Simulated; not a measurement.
# Gd (P6_3/mmc): notebook

One crystal, Gd, is run at these levels: PBEsol; tasks: relaxation of cell and atoms.

Everything below comes from runs of the program. Logs are shortened: lines on timing, memory, paths and dates and some standing lists are left out, and cuts for length are marked.

## 1. The structure

It takes space group P6_3/mmc (No. 194, hexagonal). Conventional cell: a = 3.636 Å, b = 3.636 Å, c = 5.783 Å, α = 90.00°, β = 90.00°, γ = 120.00°. Gd (site symmetry -6m2) has 12 Gd at 3.57 to 3.64 Å as nearest neighbours.

## 2. Relaxation of cell and atoms, PBEsol, collinear spin, ferromagnetic start, target pressure 20 GPa, at which the enthalpy is minimised

File input.yaml:

```yaml
crystal:
  lattice:
    - [3.636, 0.0, 0.0]
    - [-1.818, 3.1488683682, 0.0]
    - [0.0, 0.0, 5.7826]
  atoms:
    - { symbol: Gd, position: [0.6666666667, 0.3333333333, 0.75], spin: 7.0 }
    - { symbol: Gd, position: [0.3333333333, 0.6666666667, 0.25], spin: 7.0 }
hamiltonian:
  xc: pbesol
  pseudopotentials: { kind: paw }
magnetization:
  spin_polarized: true
kpoints:
  mp_grid: { grid: [8, 8, 5] }
scf:
  occupations: { method: fermi_dirac, width: 0.05 }
output:
  forces: true
  stress: true
  eigenvalues: true
  write_density: true
  write_potential: true
  elf: true
  volumetric_format: npy
relax:
  f_tol: 0.01
  max_steps: 40
  cell: { stress_tol: 0.05, p_target: 20.0 }
```

Potentials or basis: built-in PAW.

Launch:

```console
$ dft run input.yaml --threads 2 --pin off --max-ram 5632MiB --backend cpu --events-out ev --progress --plain --runs-dir out
```

Standard output:

```text
Warning: RAYON_NUM_THREADS=2 ignored (pool sized by the plan → 2); use --threads N
Engine: dft, x86_64-unknown-linux-gnu
Pseudopotentials: kind: paw
Pseudopotential: Gd, paw, valence charge 18, recommended cutoff 420 eV (normal), Gd.paw
Functional definition: PBEsol
  exchange = pbesol_x
  correlation = pbesol_c
Crystal: 2 atoms, lattice volume = 66.207 Å³
Basis set: ecut = 420 eV, 1291 PW (Γ), exchange–correlation on 50×50×80 points (8 copies of the dense FFT grid, shifted against one another)
Bands: 30, of which v1, the nominal top of the filled ones, is band 18 counted from 1 (17 counted from 0)
Symmetry: 24 space group operations
Space group: P63/mmc (ITA 194), of the structure as read, at distance tolerance 4.0e-5 Å
Magnetic group: BNS 194.263 (UNI 1493), of the structure as read, at distance tolerance 4.0e-5 Å
k-points: 30 of 320
Non-local potential: Gd, projectors of the file, l = 0: 3, l = 1: 2, l = 2: 2, l = 3: 3
PAW form: soft (Blöchl's): semilocal exchange-correlation on the pseudo side does not see the compensation charge
PAW frozen core: Gd, regenerated for the run's functional, and the local potential with it (the file was generated under x = pbe(κ = 0.804, μ = 0.2195149727645171), c = pbe(β = 0.06672455060314922))
PAW one-centre angular grid: Gd, 590 points (default); XC on 64 Gauss nodes
Initial density: superposition of atomic densities (chi_scale 0.1, normalization cell)
Starting moments: Σ|m| = 14 μB on 2 of 2 sites
Initial wavefunctions: pseudopotential atomic-orbital guess
Functional: x = pbesol(κ = 0.804, μ = 0.12345679012345678), c = pbesol(β = 0.046)
iter 1 solved again at ethr=1.08e-3 eV; its pass at ethr=3.10e-3 eV (dr2=3.88e-1 eV) is discarded
SCF iter   1: F=—  HF=-18455.457544 eV  |F-HF|=—  |Δ(HF+E_count)|=         —  Δρ=2.86e-2 (↑8.23e-3 ↓2.86e-2)  dr2=3.89e-1  dr2_m=1.85e-1  M=14.406 μB ∫|m|=14.406 μB  β_m=0.30  ethr=1.08e-3  ⟨swp⟩=1.0  Hψ=8442  notcnv=0
Mixer restart at iter 1: flushing history
preconditioner: auto → Kerker (q_TF=auto, 2.465 Å⁻¹)  [metal: Δε(μ)=0.012 eV  Ē_g=11.051 eV  σ=0.050 eV  W_gap=0.06  n_scr=22 (ndim 8)  ℏωp=25.8 eV  f_vac=0.000  D(μ)=7.35/eV (n_scr^D=98)]
spin=Collinear: Kerker preconditioning applied to the charge; magnetization (m = ρ↑ − ρ↓) channel mixes plain (no charge-response kernel on spin).
SCF iter   2: F=—  HF=-18455.584364 eV  |F-HF|=—  |Δ(HF+E_count)|=   1.27e-1  Δρ=2.41e-2 (↑7.42e-3 ↓2.41e-2)  dr2=2.81e-1  dr2_m=1.34e-1  M=14.497 μB ∫|m|=14.497 μB  β_m=0.39  ethr=1.08e-3  ⟨swp⟩=1.6  Hψ=2050  notcnv=0
SCF iter   3: F=—  HF=-18455.836223 eV  |F-HF|=—  |Δ(HF+E_count)|=   2.52e-1  Δρ=1.16e-2 (↑3.08e-3 ↓1.16e-2)  dr2=9.45e-2  dr2_m=2.47e-2  M=14.865 μB ∫|m|=14.865 μB  β_m=0.54  ethr=7.80e-4  ⟨swp⟩=3.2  Hψ=3918  notcnv=0  defer=2
SCF iter   4: F=—  HF=-18455.913552 eV  |F-HF|=—  |Δ(HF+E_count)|=   7.73e-2  Δρ=2.95e-3 (↑1.48e-3 ↓2.95e-3)  dr2=5.51e-3  dr2_m=1.43e-3  M=15.121 μB ∫|m|=15.121 μB  β_m=0.77  ethr=2.63e-4  ⟨swp⟩=3.0  Hψ=4192  notcnv=0  defer=1
SCF iter   5: F=—  HF=-18455.921316 eV  |F-HF|=—  |Δ(HF+E_count)|=   7.76e-3  Δρ=9.23e-4 (↑5.69e-4 ↓9.23e-4)  dr2=9.89e-4  dr2_m=1.87e-4  M=15.182 μB ∫|m|=15.182 μB  β_m=0.88  ethr=1.53e-5  ⟨swp⟩=2.2  Hψ=3755  notcnv=0  defer=2
SCF iter   6: F=—  HF=-18455.921901 eV  |F-HF|=—  |Δ(HF+E_count)|=   5.85e-4  Δρ=1.65e-4 (↑1.65e-4 ↓1.38e-4)  dr2=2.27e-5  dr2_m=4.65e-6  M=15.210 μB ∫|m|=15.210 μB  β_m=0.94  ethr=2.75e-6  ⟨swp⟩=2.0  Hψ=3337  notcnv=0  defer=2
SCF iter   7: F=—  HF=-18455.921925 eV  |F-HF|=—  |Δ(HF+E_count)|=   2.35e-5  Δρ=4.62e-5 (↑4.62e-5 ↓3.30e-5)  dr2=9.45e-7  dr2_m=7.18e-7  M=15.216 μB ∫|m|=15.216 μB  β_m=0.97  ethr=6.32e-8  ⟨swp⟩=2.1  Hψ=2897  notcnv=0  defer=2
SCF iter   8: F=—  HF=-18455.921927 eV  |F-HF|=—  |Δ(HF+E_count)|=   2.33e-6  Δρ=1.32e-5 (↑1.02e-5 ↓1.32e-5)  dr2=1.33e-7  dr2_m=5.94e-8  M=15.217 μB ∫|m|=15.217 μB  β_m=0.99  ethr=2.62e-9  ⟨swp⟩=2.0  Hψ=2921  notcnv=0  defer=2
SCF iter   9: F=—  HF=-18455.921927 eV  |F-HF|=—  |Δ(HF+E_count)|=   3.70e-7  Δρ=4.67e-6 (↑1.64e-6 ↓4.67e-6)  dr2=2.01e-8  dr2_m=3.55e-9  M=15.218 μB ∫|m|=15.218 μB  β_m=0.99  ethr=3.70e-10  ⟨swp⟩=2.1  Hψ=2810  notcnv=0  defer=2
SCF iter  10: F=-18455.921927 eV  HF=-18455.921927 eV  |F-HF|=9.02e-9  |Δ(HF+E_count)|=   4.00e-8  Δρ=4.71e-6 (↑9.89e-7 ↓4.71e-6)  dr2=1.10e-8  dr2_m=4.05e-9  M=15.218 μB ∫|m|=15.218 μB  ethr=5.59e-11  ⟨swp⟩=7.1  Hψ=10969  notcnv=0
SCF 1 converged in 10 iterations: F = -18455.921927 eV  dr2 = 1.10e-8
relax step   1: F+E_penalty+E_count = -18455.92192734 eV  Δ(F+E_penalty+E_count) = +0.000e0 eV  max|allowed force component| = 3.759e-17 eV/Å  Δτ_max = 0.0000 Å  P = -1.748 GPa  Ω = 66.207 Å³  (10 SCF iters, dr2 threshold 1.00e-7 eV, accepted)
Crystal: 2 atoms, lattice volume = 57.024 Å³
Basis set: ecut = 420 eV, 1105 PW (Γ), exchange–correlation on 50×50×80 points (8 copies of the dense FFT grid, shifted against one another)
Initial density: handed on by an earlier stage of this run
Starting moments: Σ|m| = 14 μB on 2 of 2 sites; this step starts from the density that it was given
Initial wavefunctions: those handed on with the density
[... 87 lines left out ...]
SCF iter   6: F=-18455.045005 eV  HF=-18455.045005 eV  |F-HF|=2.58e-10  |Δ(HF+E_count)|=   6.04e-9  Δρ=1.09e-6 (↑6.35e-7 ↓1.09e-6)  dr2=3.92e-10  dr2_m=2.32e-10  M=14.558 μB ∫|m|=14.558 μB  ethr=2.02e-11  ⟨swp⟩=5.7  Hψ=9152  notcnv=0
SCF 7 converged in 6 iterations: F = -18455.045005 eV  dr2 = 3.92e-10
relax step   7: F+E_penalty+E_count = -18455.04500499 eV  Δ(F+E_penalty+E_count) = +3.045e-3 eV  max|allowed force component| = 2.660e-17 eV/Å  Δτ_max = 0.0000 Å  P = +20.000 GPa  Ω = 44.489 Å³  energy of the carried Pulay correction = +5.502e-3 eV  (6 SCF iters, dr2 threshold 2.35e-8 eV, accepted)
Basis set: ecut = 420 eV, 881 PW (Γ), exchange–correlation on 48×48×72 points (8 copies of the dense FFT grid, shifted against one another)
Initial wavefunctions: pseudopotential atomic-orbital guess (no wavefunctions were taken with the density)
iter 1 solved again at ethr=1.97e-8 eV; its pass at ethr=3.10e-3 eV (dr2=7.09e-6 eV) is discarded
SCF iter   1: F=—  HF=-18455.042188 eV  |F-HF|=—  |Δ(HF+E_count)|=         —  Δρ=3.49e-4 (↑1.30e-4 ↓3.49e-4)  dr2=2.88e-6  dr2_m=2.27e-5  M=14.558 μB ∫|m|=14.558 μB  β_m=0.65  ethr=1.97e-8  ⟨swp⟩=3.8  Hψ=12747  notcnv=0
spin=Collinear: Kerker preconditioning applied to the charge; magnetization (m = ρ↑ − ρ↓) channel mixes plain (no charge-response kernel on spin).
SCF iter   2: F=—  HF=-18455.042202 eV  |F-HF|=—  |Δ(HF+E_count)|=   1.43e-5  Δρ=1.31e-4 (↑5.57e-5 ↓1.31e-4)  dr2=9.52e-7  dr2_m=3.19e-6  M=14.558 μB ∫|m|=14.558 μB  β_m=0.65  ethr=8.01e-9  ⟨swp⟩=2.0  Hψ=2818  notcnv=0
SCF iter   3: F=—  HF=-18455.042205 eV  |F-HF|=—  |Δ(HF+E_count)|=   2.34e-6  Δρ=1.07e-5 (↑1.07e-5 ↓6.44e-6)  dr2=6.10e-8  dr2_m=1.23e-8  M=14.558 μB ∫|m|=14.558 μB  β_m=0.54  ethr=2.64e-9  ⟨swp⟩=2.0  Hψ=2883  notcnv=0
SCF iter   4: F=—  HF=-18455.042205 eV  |F-HF|=—  |Δ(HF+E_count)|=   9.10e-8  Δρ=2.17e-6 (↑2.17e-6 ↓1.25e-6)  dr2=1.05e-9  dr2_m=8.26e-10  M=14.558 μB ∫|m|=14.558 μB  β_m=0.71  ethr=1.69e-10  ⟨swp⟩=2.0  Hψ=2905  notcnv=0
SCF iter   5: F=—  HF=-18455.042205 eV  |F-HF|=—  |Δ(HF+E_count)|=   1.84e-8  Δρ=2.30e-6 (↑6.38e-7 ↓2.30e-6)  dr2=1.13e-9  dr2_m=7.23e-10  M=14.558 μB ∫|m|=14.558 μB  β_m=0.71  ethr=2.93e-12  ⟨swp⟩=2.3  Hψ=3029  notcnv=0
SCF iter   6: F=—  HF=-18455.042205 eV  |F-HF|=—  |Δ(HF+E_count)|=   1.43e-8  Δρ=1.11e-6 (↑5.44e-7 ↓1.11e-6)  dr2=3.75e-10  dr2_m=2.31e-10  M=14.558 μB ∫|m|=14.558 μB  β_m=0.86  ethr=2.93e-12  ⟨swp⟩=2.0  Hψ=2906  notcnv=0
SCF iter   7: F=—  HF=-18455.042205 eV  |F-HF|=—  |Δ(HF+E_count)|=  4.44e-10  Δρ=2.89e-7 (↑2.89e-7 ↓2.33e-7)  dr2=2.99e-11  dr2_m=1.84e-11  M=14.558 μB ∫|m|=14.558 μB  β_m=0.93  ethr=1.04e-12  ⟨swp⟩=2.0  Hψ=2886  notcnv=0
SCF iter   8: F=—  HF=-18455.042205 eV  |F-HF|=—  |Δ(HF+E_count)|=  4.00e-11  Δρ=3.70e-8 (↑3.21e-8 ↓3.70e-8)  dr2=9.35e-13  dr2_m=2.26e-13  M=14.558 μB ∫|m|=14.558 μB  β_m=0.96  ethr=1.00e-12  ⟨swp⟩=1.0  Hψ=1800  notcnv=0
SCF iter   9: F=-18455.042205 eV  HF=-18455.042205 eV  |F-HF|=0.00e0  |Δ(HF+E_count)|=    0.00e0  Δρ=5.97e-9 (↑5.97e-9 ↓4.83e-9)  dr2=2.34e-14  dr2_m=2.10e-15  M=14.558 μB ∫|m|=14.558 μB  ethr=1.00e-12  ⟨swp⟩=4.6  Hψ=7194  notcnv=0
SCF 8 converged in 9 iterations: F = -18455.042205 eV  dr2 = 2.34e-14
relax step   8: F+E_penalty+E_count = -18455.04220458 eV  Δ(F+E_penalty+E_count) = +2.800e-3 eV  max|allowed force component| = 2.776e-17 eV/Å  Δτ_max = 0.0000 Å  P = +19.965 GPa  Ω = 44.489 Å³  stress off target by 4.04e-2 GPa  SCF on the basis re-selected at this cell (its energy is not comparable with the rows above)  (9 SCF iters)
basis re-selected at this cell: Δ(F+E_penalty+E_count) = +2.800e-3 eV, ΔP = -0.035 GPa vs the last step (what re-selecting the basis moved, of the pressure what is left beyond the Pulay correction that the steps carried, after the strain that the cell walked since its last selection, with what the two solves' SCF thresholds leave and, on support functions, any second-order correction that the steps lacked; it is no measure of the basis error at this ecutwfc). The dense FFT grid was sized anew with the basis: this SCF ran on 24×24×36 points, the steps before it on 25×25×40, so part of this shift can come from that change (see relax.cell in the input reference). This SCF's stress stands 4.04e-2 GPa from its target on what of the cell is left free (relax.cell.stress_tol is 5.00e-2 GPa) and its largest allowed force component is 2.78e-17 eV/Å (relax.f_tol is 1.00e-2 eV/Å): within both
SCF converged after 9 iterations
Magnetization: 14.5582 μB (25.2791 up, 10.7209 down)
Absolute magnetization: 14.5582 μB (∫|ρ↑−ρ↓|)
Spin contamination: 0.0255 ħ² per cell (⟨S²⟩ above its minimum at these occupations)
Per-site moments (μB) at R_I (Å): [(7.095554649054909, 1.2964120724052772), (7.095554649054913, 1.2964120724052772)]
Free energy (F): -18455.042205 eV
Harris-Foulkes:  -18455.042205 eV  (|F-HF|=0.00e0)
Internal energy: -18455.018065 eV  (E = F + TS)
E sigma→0 (E₀):  -18455.030135 eV
Entropy (-TS):   -0.024139 eV (-12.070 meV/atom)
Fermi energy:    18.738807 eV
--- Per-component energies (eV) ---
  E_band       = 189.568804
  E_kinetic    = 824.036340
  E_local      = -3327.746279  (includes V_loc(G=0)·N_el)
  E_nonlocal   = 585.361120
  E_hartree    = 1416.916520
  E_xc         = -469.612020
  E_vxc        = -513.479611  (∫ρ·V_xc dr)
  E_paw        = -12694.169242  (= ΣΔE_a)
  E_vpaw       = -212.435801  (= ΣTr[D̂ρ^β])
  E_aug_tail   = 0.000000  (compensation charges beyond the density's cutoff)
  E_ewald      = -4791.126847
  E_core_change = 1.322342  (= ΣΔE_core)
  E_smearing   = -0.024139  (= −TS)
  E_closure    = 0.000000  (closes the sum)
  Σ components = -18455.042205   (vs F -18455.042205, Δ=0.00e0)
--- Forces (eV/Å), atoms counted from 1 ---
  atom   1  Gd     0.00000000     0.00000000     0.00000000
  atom   2  Gd    -0.00000000    -0.00000000     0.00000000
  max |Σ_I F_I| component: 4.63e-18 eV/Å
--- Stress (GPa, compression-positive) ---
       19.967743       0.000000       0.000000
        0.000000      19.967743       0.000000
        0.000000       0.000000      19.959605
  P = ⅓ Tr σ = 19.9650 GPa (199.650 kbar)
--- Band table (eV; the first three rows and the last of 60) ---
  k-point 0 ↑: bands = ["-25.9512", "-25.6439", "-4.5185", "-2.5269", "-2.5269", "-2.2882", "-2.2590", "-2.2590", "13.5634", "14.5503", "14.5563", "14.5908", "14.7500", "14.7500", "14.8053", "14.8053", "14.8149", "14.8149", "14.8467", "14.9453", "14.9453", "15.0112", "15.0212", "15.7292", "20.1714", "20.4096", "20.4096", "21.3251", "21.3251", "21.9466"]
  k-point 1 ↑: bands = ["-25.9227", "-25.6742", "-4.3321", "-2.5358", "-2.5018", "-2.5018", "-2.2851", "-2.2851", "13.9987", "14.5274", "14.5419", "14.6352", "14.7239", "14.7239", "14.7795", "14.7795", "14.8215", "14.8557", "14.8557", "14.9688", "14.9688", "15.0121", "15.0202", "15.8102", "19.9224", "20.2739", "20.2739", "21.0504", "21.0504", "21.1766"]
  k-point 2 ↑: bands = ["-25.8475", "-25.7525", "-3.8228", "-3.1415", "-2.4357", "-2.4357", "-2.3529", "-2.3529", "14.5114", "14.5188", "14.6851", "14.7118", "14.7118", "14.7323", "14.7323", "14.7631", "14.9289", "14.9289", "14.9747", "14.9747", "15.0146", "15.0177", "15.0362", "15.7711", "19.5397", "19.9065", "20.2417", "20.2417", "20.5492", "20.5492"]
  k-point 29 ↓: bands = ["-22.4514", "-22.4354", "-2.0867", "-2.0072", "-1.4286", "-1.2201", "-0.4125", "-0.3172", "17.5282", "18.0393", "18.5747", "18.8234", "19.5425", "19.5644", "19.7189", "19.7500", "19.8194", "19.8404", "19.9843", "19.9883", "20.1351", "20.1370", "20.2461", "20.3001", "20.4643", "20.6410", "21.2954", "21.7705", "23.4087", "24.0220"]
--- Relaxed structure (7 steps of the walk, 7 accepted, 1 SCFs on fresh bases) ---
  F+E_penalty+E_count = -18455.04220458 eV   max|allowed force component| = 2.776e-17 eV/Å   (the final SCF, on the basis selected at the relaxed cell)
  cell:  # Å, volume = 44.4887 Å³
    - [3.1428171452249143, 0.0, 0.0]
    - [-1.5714085726124571, 2.721759487214064, 0.0]
    - [0.0, 0.0, 5.200927627395043]
  atoms:
    - { symbol: Gd, position: [0.6666666666666666, 0.33333333333333326, 0.7499999999999998] }
    - { symbol: Gd, position: [0.33333333333333326, 0.6666666666666665, 0.24999999999999997] }
```

It took 99 s on 2 threads of Intel Xeon at 2.50GHz (Skylake/Cascade Lake), shared host; peak memory 0.45 GiB.

Results:

```
Free energy                                            : -18455.0422 eV
Relaxed volume                                         : 22.24 Å³/atom
Relaxed cell                                           : a = 3.143 Å, b = 3.143 Å, c = 5.201 Å, α = 90.00°, β = 90.00°, γ = 120.00°
Space group after relaxing (to 0.05 Å)                 : P6_3/mmc (No. 194)
Energy change on relaxing (the enthalpy is what falls) : +439.9 meV/atom
Ionic steps                                            : 8
Pressure after relaxing                                : 20.0 GPa
Band gap on the k mesh                                 : none (metal or under the smearing width)
Net moment                                             : 14.56 μB per cell
Absolute moment                                        : 14.56 μB per cell
Site moments                                           : Gd +7.10 μB
```

The path:
```tsv
step	energy change (eV)	largest force (eV/Å)	volume (Å³)
1	0.0000	0.0000	66.21
2	0.0456	0.0000	57.02
3	0.4454	0.0000	48.84
4	0.9845	0.0000	43.67
5	0.8739	0.0000	44.52
6	0.8739	0.0000	44.51
7	0.8769	0.0000	44.49
8	0.8797	0.0000	44.49
```

Final structure:
```
Gd
1.0
     3.14282    0.00000    0.00000
    -1.57141    2.72176    0.00000
     0.00000    0.00000    5.20093
Gd
2
Direct
  0.66667 0.33333 0.75000
  0.33333 0.66667 0.25000
```

Caveat: the volume moved by over 15 %; the magnetic or orbital state may not be the lowest; the plane-wave basis is chosen anew once the cell has moved, so the energies of steps on either side of that aren't comparable; spin-orbit coupling is left out, which moves the levels of the heavy elements; the PAW data sets come from PBE, with cores solved anew for the run's functional, which leaves a small shift of forces and pressure. The state reached can hang on the start; a lower one may exist.

(Continued in part 2 of 2.)
